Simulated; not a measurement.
**ZnO under changes of volume**

One of the cells (16.689 Å³/atom); the others are scaled copies at fixed shape and fractional positions:

```
CELL_PARAMETERS angstrom
3.28797 0.00000 0.00000
-1.64398 2.84746 0.00000
0.00000 0.00000 7.13044
ATOMIC_POSITIONS crystal
Zn 0.00000 0.00000 0.25000
Zn 0.00000 0.00000 0.75000
O 0.66667 0.33333 0.75000
O 0.33333 0.66667 0.25000
```

Measurements of this composition are mostly on another form, of space group No. 186.

```yaml
Program: an electronic-structure code
Functional: r2SCAN
Potentials_or_basis: all-electron LAPW, scalar-relativistic
Cutoff: 431 eV (chosen from the basis error)
Basis_error_allowed: 0.002 eV/atom
k_mesh: 9 × 9 × 4
Occupations: fermi-dirac, width 0.05 eV
Spin: no spin polarisation
```

```csv
volume (Å³/atom),energy over the lowest point (meV/atom),pressure (GPa)
15.688,1.02,1.6
16.022,0.00,-0.6
16.356,3.40,-2.6
16.689,10.74,-4.4
17.023,21.62,-6.0
17.357,35.66,-7.4
17.691,?,?
```

Task: What does the run at 17.691 Å³/atom give?

Result: Energy over the lowest point 52.53 meV/atom; pressure -8.7 GPa.

Worked out: A Birch-Murnaghan fit of order 3 (a polynomial in V^(-2/3)) to the other rows has its minimum at 15.93 Å³/atom with B0 = V·E''(V) = 105 GPa and B' = 4.4 at fixed shape and positions, which overstates the stiffness. It gives 52.52 meV/atom at 17.691 Å³/atom, against the run's 52.53, and -dE/dV = -8.7 GPa, against -8.7.

Energies are extrapolated to zero smearing.

Run times: 7 timed runs behind this (r2SCAN single point; inputs of 4 atoms) took 21 to 22 s of wall time each (median 21 s), on 2 threads of Arm Neoverse V2. Launch command: `dft run input.yaml --threads 2 --pin off --max-ram 6144MiB --backend cpu --events-out ev --progress --plain --runs-dir out`. The hosts were shared, and the program was a development build.
